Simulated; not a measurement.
The cell comes from COD entry 9008064, which wasn't checked; take it as a given geometry. It is an old determination, and later ones may differ. The listed cell was then made from it by scaling, straining or moving an atom.

Cu2Se: DFT, LDA, all-electron LAPW, scalar-relativistic. What sets it apart from a plain run of this crystal: equal xy, yz and zx engineering shear strains of -2 %.

Command: `dft run input.yaml --threads 1 --pin off --max-ram 4096MiB --backend cpu --events-out ev --progress --plain --runs-dir out` The run took 110 s on 1 thread of Intel(R) Xeon(R) 6975P-C (Granite Rapids) (shared host), peak memory 1.1 GiB.

```yaml
crystal:
  lattice:
    - [-0.0584, 2.8908, 2.8908]
    - [2.8908, -0.0584, 2.8908]
    - [2.8908, 2.8908, -0.0584]
  atoms:
    - { symbol: Cu, position: [0.75, 0.75, 0.75] }
    - { symbol: Cu, position: [0.5, 0.5, 0.5] }
    - { symbol: Se, position: [0.0, 0.0, 0.0] }
kpoints:
  mp_grid: { grid: [12, 12, 12] }
  band_path:
    path:
      - [0.0, 0.0, 0.0]
      - [0.5, 0.5, 0.5]
      - [0.2551801333, 0.5, 0.7448198667]
      - [-0.2551801333, 0.2551801333, 0.5]
      - [0.0, 0.0, 0.5]
      - [0.0, 0.0, 0.0]
      - [-0.3775900666, 0.0, 0.3775900666]
      - [0.0, 0.3775900666, 0.6224099334]
      - [0.0, 0.5, 0.5]
    npoints: 5
scf:
  occupations: { method: fermi_dirac, width: 0.05 }
hamiltonian:
  xc: lda
  pseudopotentials: { kind: all_electron, lapw: { basis_error: 0.0005 } }
output:
  forces: true
  stress: true
  eigenvalues: true
```

Output (standing set-up lines are left out):

```
LAPW: plane waves up to 9.461 Å⁻¹, error target 5.0e-4 eV per atom; small_component_spin mean_spin; Cu in spheres of 1.239 Å, 19 of its electrons in bands, Dirac shells []; Se in spheres of 1.239 Å, 24 of its electrons in bands, Dirac shells []
Crystal: 3 atoms, lattice volume = 49.779 Å³
Basis set: ecut = 341.04742257138815 eV, 717 PW (Γ), exchange–correlation at level 2
Symmetry: 6 space group operations
Space group: R3m (ITA 160), of the structure as read, at distance tolerance 3.7e-5 Å
k-points: 189 of 1728 (time reversal used)
iter 1 solved again at ethr=1.59e-3 eV; its pass at ethr=1.00e-1 eV (dr2=9.83e-1 eV) is discarded
SCF iter   1: F=—  HF=-155970.733230 eV  |F-HF|=—  |Δ(HF+E_count)|=         —  Δρ=4.04e-2  dr2=9.85e-1  ethr=1.59e-3  ⟨swp⟩=2.0  Hψ=46560  notcnv=0
preconditioner: auto → LDOS  [metal: Δε(μ)=0.024 eV  Ē_g=9.241 eV  σ=0.050 eV  W_gap=0.12  n_scr=14 (ndim 8)  ℏωp=27.8 eV  f_vac=0.077  D(μ)=0.99/eV (n_scr^D=6)  β→1.0]
SCF iter   2: F=—  HF=-155972.400939 eV  |F-HF|=—  |Δ(HF+E_count)|=    1.67e0  Δρ=2.64e-2  dr2=4.27e-1  ethr=1.59e-3  ⟨swp⟩=3.0  Hψ=23837  notcnv=0
preconditioner: auto → none  [insulator: Δε(μ)=0.451 eV  Ē_g=11.295 eV  σ=0.050 eV  W_gap=0.97  n_scr=14 (ndim 8)  ℏωp=27.8 eV  f_vac=0.091  D(μ)=0.02/eV (n_scr^D=0)  ε∞_Penn≈7.1  β→0.5]
SCF iter   3: F=—  HF=-155970.213185 eV  |F-HF|=—  |Δ(HF+E_count)|=    2.19e0  Δρ=1.12e-2  dr2=7.85e-2  ethr=6.89e-4  ⟨swp⟩=2.2  Hψ=21775  notcnv=0
SCF iter   4: F=—  HF=-155969.493034 eV  |F-HF|=—  |Δ(HF+E_count)|=   7.20e-1  Δρ=4.80e-3  dr2=7.98e-3  ethr=1.27e-4  ⟨swp⟩=3.0  Hψ=23861  notcnv=0
SCF iter   5: F=—  HF=-155969.482873 eV  |F-HF|=—  |Δ(HF+E_count)|=         —  Δρ=3.79e-3  dr2=7.14e-3  ethr=1.29e-5  ⟨swp⟩=2.9  Hψ=21097  notcnv=0
the basis was enlarged: its passes take 240.2 KiB over the memory plan, 1 of 1 planned eigensolver slots
SCF iter   6: F=—  HF=-155969.479229 eV  |F-HF|=—  |Δ(HF+E_count)|=   3.64e-3  Δρ=1.52e-3  dr2=8.17e-4  ethr=1.15e-5  ⟨swp⟩=2.0  Hψ=20433  notcnv=0
SCF iter   7: F=—  HF=-155969.478644 eV  |F-HF|=—  |Δ(HF+E_count)|=   5.85e-4  Δρ=6.04e-4  dr2=1.48e-4  ethr=1.32e-6  ⟨swp⟩=2.0  Hψ=20432  notcnv=0
iter 8 solved again at ethr=3.29e-9 eV; its pass at ethr=2.39e-7 eV (dr2=2.04e-6 eV) is discarded
SCF iter   8: F=—  HF=-155969.478556 eV  |F-HF|=—  |Δ(HF+E_count)|=   8.84e-5  Δρ=7.91e-5  dr2=2.03e-6  ethr=3.29e-9  ⟨swp⟩=2.0  Hψ=35005  notcnv=0
SCF iter   9: F=—  HF=-155969.478555 eV  |F-HF|=—  |Δ(HF+E_count)|=   1.57e-7  Δρ=1.33e-5  dr2=1.41e-7  ethr=3.28e-9  ⟨swp⟩=2.0  Hψ=20432  notcnv=0
SCF iter  10: F=-155969.478555 eV  HF=-155969.478555 eV  |F-HF|=2.72e-8  |Δ(HF+E_count)|=   7.92e-8  Δρ=2.83e-6  dr2=6.07e-9  ethr=2.28e-10  ⟨swp⟩=2.0  Hψ=20432  notcnv=0
SCF 1 converged in 10 iterations: F = -155969.478555 eV  dr2 = 6.07e-9
NSCF: frozen V_eff on 41 k-points
SCF converged after 10 iterations
Free energy (F): -155969.478555 eV
Harris-Foulkes:  -155969.478555 eV  (|F-HF|=2.72e-8)
Internal energy: -155969.474267 eV  (E = F + TS)
E sigma→0 (E₀):  -155969.476411 eV
Entropy (-TS):   -0.004288 eV (-1.429 meV/atom)
Fermi energy:    12.039826 eV
--- Per-component energies (eV) ---
  E_band       = -2414.182326
  E_kinetic    = 159009.238162
  E_xc         = -5848.129404
  E_electrostatic = -309130.583025  (all electrons and nuclei)
  E_smearing   = -0.004288  (= −TS)
  E_closure    = 0.000000  (closes the sum)
  E_atoms      = -155956.149307  (free atoms, spherical and without spin; not in F)
  Σ components = -155969.478555   (vs F -155969.478555, Δ=0.00e0)
  Basis errors (estimates in eV, not in F): energy 1.5e-4 per atom: plane waves 1.3e-4 (7.5e-5 summed), levels above the bands 2.9e-77, relativity 2.8e-9, radial functions 1.6e-5, core shells 1.3e-10; eigenvalues (radial functions only) 2.5e-7; not estimated: angular momenta, meshes, grids; target (lapw.basis_error) 5.0e-4; muffin-tin radii Cu 1.239 Å, Se 1.239 Å
--- Forces (eV/Å), atoms counted from 1 ---
  atom   1  Cu     0.02768799     0.02768799     0.02768799
  atom   2  Cu    -0.05702808    -0.05702808    -0.05702808
  atom   3  Se     0.02934059     0.02934059     0.02934059
  max |Σ_I F_I| component: 5.01e-7 eV/Å
--- Stress (GPa, compression-positive) ---
       -9.958722       0.791575       0.791575
        0.791575      -9.958722       0.791575
        0.791575       0.791575      -9.958722
  P = ⅓ Tr σ = -9.9587 GPa (-99.587 kbar)
--- Band table (eV; the first three rows and the last of 189) ---
  k-point 0: bands = ["-195.5348", "-135.5732", "-135.5732", "-135.5641", "-99.7151", "-98.8721", "-57.5597", "-57.5436", "-57.5436", "-56.7330", "-56.7205", "-56.7205", "-36.3209", "-36.3209", "-36.3137", "-36.3132", "-36.3132", "-2.2730", "7.7688", "7.7719", "7.7719", "8.8067", "8.8067", "9.6475", "9.6475", "9.6506", "10.2098", "10.3604", "10.3604", "11.8013", "11.8013", "11.9088", "17.2912", "17.2912", "17.6040", "20.1620", "20.2645", "20.2645"]
  k-point 1: bands = ["-195.5348", "-135.5732", "-135.5732", "-135.5641", "-99.7151", "-98.8721", "-57.5597", "-57.5436", "-57.5436", "-56.7330", "-56.7205", "-56.7205", "-36.3209", "-36.3209", "-36.3137", "-36.3132", "-36.3132", "-2.2292", "7.5557", "7.7571", "7.7586", "8.8277", "8.8283", "9.4879", "9.6344", "9.6368", "10.3249", "10.3588", "10.3688", "11.8044", "11.8890", "11.9984", "16.9724", "17.2761", "17.5418", "19.9920", "20.0585", "20.2325"]
  k-point 2: bands = ["-195.5348", "-135.5732", "-135.5732", "-135.5641", "-99.7151", "-98.8721", "-57.5597", "-57.5436", "-57.5436", "-56.7330", "-56.7205", "-56.7205", "-36.3209", "-36.3208", "-36.3137", "-36.3132", "-36.3132", "-2.1050", "7.0222", "7.7190", "7.7308", "8.8789", "8.8802", "9.2594", "9.6002", "9.6083", "10.3459", "10.3532", "10.4691", "11.8123", "11.8932", "12.3958", "16.4524", "17.1261", "17.3340", "19.7954", "19.8840", "20.0862"]
  k-point 188: bands = ["-195.5348", "-135.5732", "-135.5732", "-135.5641", "-99.7150", "-98.8721", "-57.5597", "-57.5437", "-57.5437", "-56.7333", "-56.7203", "-56.7203", "-36.3208", "-36.3208", "-36.3137", "-36.3131", "-36.3131", "-1.4366", "5.2909", "7.5976", "7.5976", "8.7888", "8.9536", "8.9536", "9.6724", "9.6724", "10.2963", "10.2963", "10.3805", "11.7944", "11.7944", "12.6469", "15.7785", "15.7785", "16.5043", "21.2477", "23.0064", "23.0064"]
```
